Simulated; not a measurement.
Runs of the program on MnS. The structure is cubic, space group Fm-3m (No. 225). Conventional cell: a = 5.209 Å, b = 5.209 Å, c = 5.209 Å, α = 90.00°, β = 90.00°, γ = 90.00°. Mn (site symmetry m-3m) is surrounded by 6 S at 2.60 Å. S (site symmetry m-3m) is surrounded by 6 Mn at 2.60 Å.

```csv
task,level,potentials or basis,U,cell,k mesh,cutoff (eV),smearing,gap on the mesh (eV),pressure (GPa),moment (μB),relaxed volume (Å³/atom)
band structure,RPBE,"all-electron LAPW, scalar-relativistic",-,as given,9 × 9 × 9,216,fermi-dirac 0.05 eV,-,0.6,4.77,-
density of states,PBE,"all-electron LAPW, scalar-relativistic",-,as given,7 × 7 × 7,217,fermi-dirac 0.05 eV,none,-3.2,4.69,-
relaxation of cell and atoms,PBEsol+D3(BJ),"all-electron LAPW, scalar-relativistic",-,relaxed,9 × 9 × 9,-,fermi-dirac 0.05 eV,-,0.0,4.28,15.76
density of states,PBEsol+U,"all-electron LAPW, scalar-relativistic",Mn d U = 6 eV,as given,9 × 9 × 9,217,fermi-dirac 0.05 eV,1.07,(a),5.00,-
relaxation of cell and atoms,PBE+D3(BJ),"all-electron LAPW, scalar-relativistic",-,relaxed,9 × 9 × 9,-,fermi-dirac 0.05 eV,-,0.0,4.35,15.82
density of states,PBEsol+U,"all-electron LAPW, scalar-relativistic",Mn d U = 2 eV,as given,9 × 9 × 9,217,fermi-dirac 0.05 eV,none,-1.2,4.98,-
phonons,LDA,"all-electron LAPW, scalar-relativistic",-,as given,7 × 7 × 7,232,fermi-dirac 0.05 eV,none,-,4.58,-
single point,PBE,"all-electron LAPW, scalar-relativistic",-,as given,9 × 9 × 9,217,gaussian 0.012 eV,none,-2.8,4.72,-
band structure,PBEsol,"all-electron LAPW, non-relativistic",-,as given,9 × 9 × 9,217,fermi-dirac 0.05 eV,-,(b),4.69,-
phonons,PBE,"all-electron LAPW, scalar-relativistic",-,as given,7 × 7 × 7,231,fermi-dirac 0.05 eV,none,-,4.69,-
density of states,PBE+U,"all-electron LAPW, scalar-relativistic",Mn d U = 5 eV,as given,7 × 7 × 7,217,fermi-dirac 0.05 eV,1.23,6.0,5.00,-
band structure,r2SCAN,"all-electron LAPW, scalar-relativistic",-,as given,9 × 9 × 9,217,fermi-dirac 0.05 eV,-,0.5,4.98,-
```

Alike in all rows: spin collinear, ferromagnetic start; basis error allowed 0.001 eV/atom.

Question: Fill in the values left out.

Answer: (a) 3.1; (b) -6.7.

Caveats: a cell with one magnetic atom can't hold antiferromagnetic order, which such compounds often take; semilocal functionals often make such compounds metallic where correlation or magnetic order opens a gap, which also shifts bond lengths (some runs); the k mesh is thin for a metal, which can move the energy by tens of meV per atom (some runs); the magnetic state may not be the lowest (some runs); U is the effective U less J, on atomic orbitals that reach past the spheres (some runs); an odd mesh through Γ misses points on the zone boundary, where band edges often lie (some runs); a metal's response needs a denser mesh (some runs).

A gap of «none» marks a metal or a gap under the smearing width.

Not every run made on this cell is shown here.

Run times: 12 timed runs behind this took 4 s to 2.8 min of wall time each (median 11 s), on 2 threads of various Arm Neoverse and Intel Xeon processors. Of these: RPBE band structure (2 atoms), 9.8 s; PBE single point (2 atoms), 9.8 s; LDA phonon run, 20 s; r2SCAN band structure (2 atoms), 26 s; PBE+D3(BJ) cell relaxation (2 atoms), 41 s; PBEsol+D3(BJ) cell relaxation (2 atoms), 2.8 min. Launch command: `dft run input.yaml --threads 2 --pin off --max-ram 6144MiB --backend cpu --events-out ev --progress --plain --runs-dir out`. Each time covers all that its run computed. The hosts were shared with other jobs. The program was a development build.
